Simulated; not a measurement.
# EuCd2Sb2: the effect of target pressure

The system is EuCd2Sb2.

```
CELL_PARAMETERS angstrom
4.74392 0.00000 0.00000
-2.37196 4.10836 0.00000
0.00000 0.00000 7.70452
ATOMIC_POSITIONS crystal
Eu 0.00000 0.00000 0.00000
Sb 0.33333 0.66667 0.24559
Sb 0.66667 0.33333 0.75441
Cd 0.33333 0.66667 0.63470
Cd 0.66667 0.33333 0.36530
```

The cell is a database's computed one.

Alike in all runs:

```yaml
Program: an electronic-structure code
Task: relaxation of cell and atoms
Functional: PBEsol
Potentials_or_basis: built-in PAW
Cutoff: "420 eV (not typed: the program's choice for these potentials)"
k_mesh: 7 × 7 × 4
Occupations: fermi-dirac, width 0.05 eV
Spin: collinear spin, ferromagnetic start
Starting_moments: "[7.0, 0.0, 0.0, 0.0, 0.0] μB"
```

Each run relaxes the cell or the atoms first.

```tsv
target pressure	relaxed volume (Å³/atom)
0 GPa	28.44
2 GPa	27.30
5 GPa	25.98
10 GPa	?
20 GPa	22.15
30 GPa	20.68
```

What does the run with target pressure 10 GPa give?

Relaxed volume 24.34 Å³/atom.

Worked out: In Murnaghan's law V^(-B') rises as a straight line in P. The other rows fit best with B' = 4.1, V0 = 28.44 Å³/atom and B0 = 46 GPa, which gives 24.33 Å³/atom at 10 GPa, against the run's 24.34.

Caveats: the plane-wave basis is chosen anew once the cell has moved, so the energies of steps on either side of that aren't comparable; a cell with one magnetic atom can't hold antiferromagnetic order, which such compounds often take; without U or exact exchange the f levels are misplaced, which can shift volumes; the PAW data sets come from PBE, with cores solved anew for the run's functional, which leaves a small shift of forces and pressure; the volume moved by over 15 % (some runs).

Timing: 6 timed runs behind this (PBEsol cell relaxation; inputs of 5 atoms) needed 2.2 to 3.4 min of wall time each (median 2.9 min), on 2 threads of Arm Neoverse V1. Launch command: `dft run input.yaml --threads 2 --pin off --max-ram 5632MiB --backend cpu --events-out ev --progress --plain --runs-dir out`. The hosts were shared, and the program was a development build.
